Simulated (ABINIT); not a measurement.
# PtSeS (P3m1) in ABINIT: equation of state

Aim: energy against volume of PtSeS in PBE, for its equilibrium volume and stiffness.

Program: ABINIT 10.8.3 (patched build). These are calculated values, not measurements. Logs are shortened: lines on timing, memory, paths and dates and some standing lists are left out, and cuts for length are marked. The log counts tension as positive stress, the text compression.

**1. The crystal as given**

Symmetry: P3m1, No. 156, trigonal system. Conventional cell: a = 3.682 Å, b = 3.682 Å, c = 5.426 Å, α = 90.00°, β = 90.00°, γ = 120.00°. Pt (site symmetry 3m) has 3 S at 2.44 Å and 3 Se at 2.51 Å as nearest neighbours. Se (site symmetry 3m) is surrounded by 3 Pt at 2.51 Å. Around S (site symmetry 3m) lie 3 Pt at 2.44 Å.

The cell comes from a database or a generator and needn't be the stable form of this composition.

**2. Equation of state, PBE**

File run.abi:

```
ndtset 7
getwfk -1
scalecart1 3*0.9795861087
scalecart2 3*0.9864848297
scalecart3 3*0.9932883884
scalecart4 3*1.0000000000
scalecart5 3*1.0066227096
scalecart6 3*1.0131594038
scalecart7 3*1.0196128224

pp_dirpath "./"
pseudos "Pt.GGA_PBE-JTH.xml, Se.GGA_PBE-JTH.xml, S.GGA_PBE-JTH.xml"

acell 6.9588850841 6.9588850842 10.2543720481
rprim
     1.0000000000     0.0000000000     0.0000000000
    -0.5000000000     0.8660254038     0.0000000000
     0.0000000000     0.0000000000     1.0000000000
ntypat 3
znucl 78 34 16
natom 3
typat 1 2 3
xred
     0.3333333333     0.6666666667     0.0080690000
     0.0000000000     0.0000000000     0.7616700000
     0.6666666667     0.3333333333     0.2302610000

ecut 544.227725 eV
pawecutdg 40.0
pawxcdev 0

kptopt 1
ngkpt 8 8 5
nshiftk 1
shiftk 0.0 0.0 0.0

ixc 11

nband 15
occopt 3
tsmear 0.05 eV

nstep 100
tolvrs 1.0e-9

iomode 3
prtwf 1
prtden 0
prteig 0
prtebands 0
enunit 2
```

Potentials or basis: JTH PAW PBE v2.0.

Run with:

```bash
> abinit run.abi > log 2>&1
```

run.abo:

```text
.Version 10.8.3 of ABINIT
 DATASET    1 : space group P3 m 1 (#156); Bravais hP (primitive hexag.)
================================================================================
 Values of the parameters that define the memory need for DATASET  1.
     intxc =       0    ionmov =       0      iscf =      17    lmnmax =      18
     lnmax =       6     mgfft =      45  mpssoang =       3    mqgrid =    3001
     natom =       3  nloc_mem =       2    nspden =       1   nspinor =       1
    nsppol =       1      nsym =       6    n1xccc =       1    ntypat =       3
    occopt =       3   xclevel =       2
       mpw =        1748          nfft =       40500          nkpt =          40
 PAW method is used; the additional fine FFT grid is defined by:
   mgfftf=        60    nfftf =     96000
================================================================================
================================================================================
[... 71 lines left out ...]
 DATASET    7 : space group P3 m 1 (#156); Bravais hP (primitive hexag.)
================================================================================
 Values of the parameters that define the memory need for DATASET  7.
     intxc =       0    ionmov =       0      iscf =      17    lmnmax =      18
     lnmax =       6     mgfft =      45  mpssoang =       3    mqgrid =    3001
     natom =       3  nloc_mem =       2    nspden =       1   nspinor =       1
    nsppol =       1      nsym =       6    n1xccc =       1    ntypat =       3
    occopt =       3   xclevel =       2
       mpw =        1962          nfft =       40500          nkpt =          40
 PAW method is used; the additional fine FFT grid is defined by:
   mgfftf=        60    nfftf =    121500
================================================================================
================================================================================

--------------------------------------------------------------------------------
------------- Echo of variables that govern the present computation ------------
--------------------------------------------------------------------------------
 -outvars: echo values of preprocessed input variables --------
            acell      6.9588850841E+00  6.9588850842E+00  1.0254372048E+01 Bohr
              amu      1.95080000E+02  7.89600000E+01  3.20660000E+01
             ecut      2.00000000E+01 Hartree
           enunit           2
           getwfk          -1
              ixc          11
           jdtset        1    2    3    4    5    6    7
         kptrlatt        8    0    0      0    8    0      0    0    5
          kptrlen1     5.02252021E+01
          kptrlen2     5.05789123E+01
          kptrlen3     5.09277434E+01
          kptrlen4     5.12718602E+01
          kptrlen5     5.16114189E+01
          kptrlen6     5.19465674E+01
          kptrlen7     5.22774461E+01
            natom           3
            nband          15
           ndtset           7
            ngfft          30      30      45
          ngfftdg1         40      40      60
          ngfftdg2         40      40      60
          ngfftdg3         40      40      60
          ngfftdg4         40      40      60
          ngfftdg5         40      40      60
          ngfftdg6         45      45      60
          ngfftdg7         45      45      60
             nkpt          40
            nstep         100
             nsym           6
           ntypat           3
           occopt           3
        pawecutdg      4.00000000E+01 Hartree
         pawxcdev           0
           prtden           0
        prtebands           0
           prteig           0
            rprim1     9.7958610870E-01  0.0000000000E+00  0.0000000000E+00
                      -4.8979305435E-01  8.4834645534E-01  0.0000000000E+00
                       0.0000000000E+00  0.0000000000E+00  9.7958610870E-01
            rprim2     9.8648482970E-01  0.0000000000E+00  0.0000000000E+00
                      -4.9324241485E-01  8.5432092298E-01  0.0000000000E+00
                       0.0000000000E+00  0.0000000000E+00  9.8648482970E-01
            rprim3     9.9328838840E-01  0.0000000000E+00  0.0000000000E+00
                      -4.9664419420E-01  8.6021297765E-01  0.0000000000E+00
                       0.0000000000E+00  0.0000000000E+00  9.9328838840E-01
            rprim4     1.0000000000E+00  0.0000000000E+00  0.0000000000E+00
                      -5.0000000000E-01  8.6602540380E-01  0.0000000000E+00
                       0.0000000000E+00  0.0000000000E+00  1.0000000000E+00
            rprim5     1.0066227096E+00  0.0000000000E+00  0.0000000000E+00
                      -5.0331135480E-01  8.7176083856E-01  0.0000000000E+00
                       0.0000000000E+00  0.0000000000E+00  1.0066227096E+00
[... 16 lines left out ...]
                       1.8163570033E+00  1.0486742051E+00  1.2325966995E+00
           xangst3    -2.0040946175E-10  2.1118133390E+00  4.3491589188E-02
                      -1.8288861813E-10  1.0559055845E-10  4.1053710170E+00
                       1.8288839993E+00  1.0559066696E+00  1.2410976351E+00
           xangst4    -2.0176363119E-10  2.1260827809E+00  4.3785460190E-02
                      -1.8412438952E-10  1.0630402981E-10  4.1331108518E+00
                       1.8412416985E+00  1.0630413905E+00  1.2494836843E+00
           xangst5    -2.0310018044E-10  2.1401632097E+00  4.4075438578E-02
                      -1.8534386047E-10  1.0700840694E-10  4.1604832447E+00
                       1.8534357075E+00  1.0700816049E+00  1.2577586519E+00
           xangst6    -2.0441812815E-10  2.1540607627E+00  4.4361650741E-02
                      -1.8654701153E-10  1.0770304704E-10  4.1875001264E+00
[... 10 lines left out ...]
            xcart3    -3.7871899576E-10  3.9907488398E+00  8.2187192345E-02
                      -3.4560939981E-10  1.9953723696E-10  7.7580268674E+00
                       3.4560898748E+00  1.9953744200E+00  2.3453346259E+00
            xcart4    -3.8127800512E-10  4.0177141769E+00  8.2742528056E-02
                      -3.4794466929E-10  2.0088550243E-10  7.8104475579E+00
                       3.4794425417E+00  2.0088570885E+00  2.3611819622E+00
            xcart5    -3.8380371716E-10  4.0443223311E+00  8.3290507791E-02
                      -3.5024913541E-10  2.0221658229E-10  7.8621738839E+00
                       3.5024858792E+00  2.0221611657E+00  2.3768193846E+00
            xcart6    -3.8629427737E-10  4.0705849001E+00  8.3831370394E-02
                      -3.5252276140E-10  2.0352926184E-10  7.9132283911E+00
                       3.5252299311E+00  2.0352924502E+00  2.3922537091E+00
            xcart7    -3.8875539189E-10  4.0965128915E+00  8.4365342564E-02
                      -3.5476845242E-10  2.0482566151E-10  7.9636324787E+00
                       3.5476842303E+00  2.0482564459E+00  2.4074914046E+00
             xred      3.3333333330E-01  6.6666666670E-01  8.0690000000E-03
                      -3.3333373099E-11  3.3333188062E-11  7.6167000000E-01
                       6.6666666663E-01  3.3333333337E-01  2.3026100000E-01
            znucl       78.00000   34.00000   16.00000

================================================================================

 chkinp: Checking input parameters for consistency, jdtset=   1.

 chkinp: Checking input parameters for consistency, jdtset=   2.
[... 40 lines left out ...]
 getcut: wavevector=  0.0000  0.0000  0.0000  ngfft=  40  40  60
         ecut(hartree)=     40.000   => boxcut(ratio)=   2.06102

--- Pseudopotential description ------------------------------------------------
- pspini: atom type   1  psp file is ./Pt.GGA_PBE-JTH.xml
 Pseudopotential format is: paw10
 basis_size (lnmax)=  6 (lmn_size= 18), orbitals=   0   0   1   1   2   2
 Spheres core radius: rc_sph= 2.51621648
 Shapefunction is SIN type: shapef(r)=[sin(pi*r/rshp)/(pi*r/rshp)]**2
 Radius for shape functions =  2.25451594
 Compensation charge density is not taken into account in XC energy/potential

- pspini: atom type   2  psp file is ./Se.GGA_PBE-JTH.xml
 Pseudopotential format is: paw10
 basis_size (lnmax)=  4 (lmn_size=  8), orbitals=   0   0   1   1
 Spheres core radius: rc_sph= 2.21132333
 Shapefunction is BESSEL type: shapef(r,l)=aa(1,l)*jl(q(1,l)*r)+aa(2,l)*jl(q(2,l)*r)
 Radius for shape functions =  2.00656599
 Compensation charge density is not taken into account in XC energy/potential

- pspini: atom type   3  psp file is ./S.GGA_PBE-JTH.xml
 Pseudopotential format is: paw10
 basis_size (lnmax)=  4 (lmn_size=  8), orbitals=   0   0   1   1
 Spheres core radius: rc_sph= 1.90380259
 Shapefunction is SIN type: shapef(r)=[sin(pi*r/rshp)/(pi*r/rshp)]**2
 Radius for shape functions =  1.40128485
 Compensation charge density is not taken into account in XC energy/potential

   1.45908728E+03                                ecore*ucvol(ha*bohr**3)
--------------------------------------------------------------------------------

[... 1392 lines left out ...]
-Cartesian components of stress tensor (GPa)         [Pressure= -5.9471E+00 GPa]
- sigma(1 1)=  6.69737795E+00  sigma(3 2)=  0.00000000E+00
- sigma(2 2)=  6.69737794E+00  sigma(3 1)=  0.00000000E+00
- sigma(3 3)=  4.44658066E+00  sigma(2 1)=  1.76946903E-09

== END DATASET(S) ==============================================================
================================================================================

 -outvars: echo values of variables after computation  --------
            acell      6.9588850841E+00  6.9588850842E+00  1.0254372048E+01 Bohr
           etotal1    -4.6959227175E+01
           etotal2    -4.6961150374E+01
           etotal3    -4.6962225903E+01
           etotal4    -4.6962547610E+01
           etotal5    -4.6962202046E+01
           etotal6    -4.6961258613E+01
           etotal7    -4.6959787753E+01
            fcart1     1.3166659306E-29 -5.3212420062E-29  3.1058051484E-03
                      -6.5833296532E-30  2.6606210031E-29 -1.5411251693E-02
                      -6.5833296532E-30  2.6606210031E-29  1.2305446545E-02
            fcart2    -0.0000000000E+00 -3.0194453179E-29  2.0545738353E-03
                      -0.0000000000E+00  1.5097226589E-29 -9.0733173450E-03
                      -0.0000000000E+00  1.5097226589E-29  7.0187435096E-03
            fcart3    -1.2985027012E-29  2.2490726522E-29  1.1262017380E-03
                       6.4925135062E-30 -1.1245363261E-29 -3.2413493181E-03
                       6.4925135062E-30 -1.1245363261E-29  2.1151475802E-03
            fcart4    -2.0636602487E-28  1.1914548001E-28  2.9443933669E-04
[... 52 lines left out ...]
           xangst3    -2.0040946175E-10  2.1118133390E+00  4.3491589188E-02
                      -1.8288861813E-10  1.0559055845E-10  4.1053710170E+00
                       1.8288839993E+00  1.0559066696E+00  1.2410976351E+00
           xangst4    -2.0176363119E-10  2.1260827809E+00  4.3785460190E-02
                      -1.8412438952E-10  1.0630402981E-10  4.1331108518E+00
                       1.8412416985E+00  1.0630413905E+00  1.2494836843E+00
           xangst5    -2.0310018044E-10  2.1401632097E+00  4.4075438578E-02
                      -1.8534386047E-10  1.0700840694E-10  4.1604832447E+00
                       1.8534357075E+00  1.0700816049E+00  1.2577586519E+00
           xangst6    -2.0441812815E-10  2.1540607627E+00  4.4361650741E-02
                      -1.8654701153E-10  1.0770304704E-10  4.1875001264E+00
                       1.8654713415E+00  1.0770303814E+00  1.2659261447E+00
           xangst7    -2.0572049386E-10  2.1677812649E+00  4.4644216645E-02
                      -1.8773538004E-10  1.0838907221E-10  4.2141728209E+00
                       1.8773536449E+00  1.0838906325E+00  1.2739895859E+00
             xred      3.3333333330E-01  6.6666666670E-01  8.0690000000E-03
                      -3.3333373099E-11  3.3333188062E-11  7.6167000000E-01
                       6.6666666663E-01  3.3333333337E-01  2.3026100000E-01
 Calculation completed.
```

Run time: 6.1 min. Hardware: 1 thread of Arm Neoverse V1, shared host; peak memory 0.18 GiB.

Results:

```yaml
Equilibrium_volume: 21.23 Å³/atom
Bulk_modulus_at_fixed_shape_and_positions: 115 GPa
Pressure_derivative_of_the_bulk_modulus: 4.9
```

Energy against volume, from the lowest point:
```
volume (Å³/atom)  energy (meV/atom)
          19.968              30.12
          20.393              12.67
          20.817               2.92
          21.242               0.00
          21.667               3.13
          22.092              11.69
          22.517              25.03
```

Caveat: pressures at fixed basis lie under the slope of the energies; the cell was scaled at fixed shape and fractional positions, which overstates the stiffness of a crystal with free parameters, most of all of layers and chains; this functional lacks dispersion, which binds the layers, so the pressure and a relaxed spacing across them are unreliable; the atomic spheres overlap.
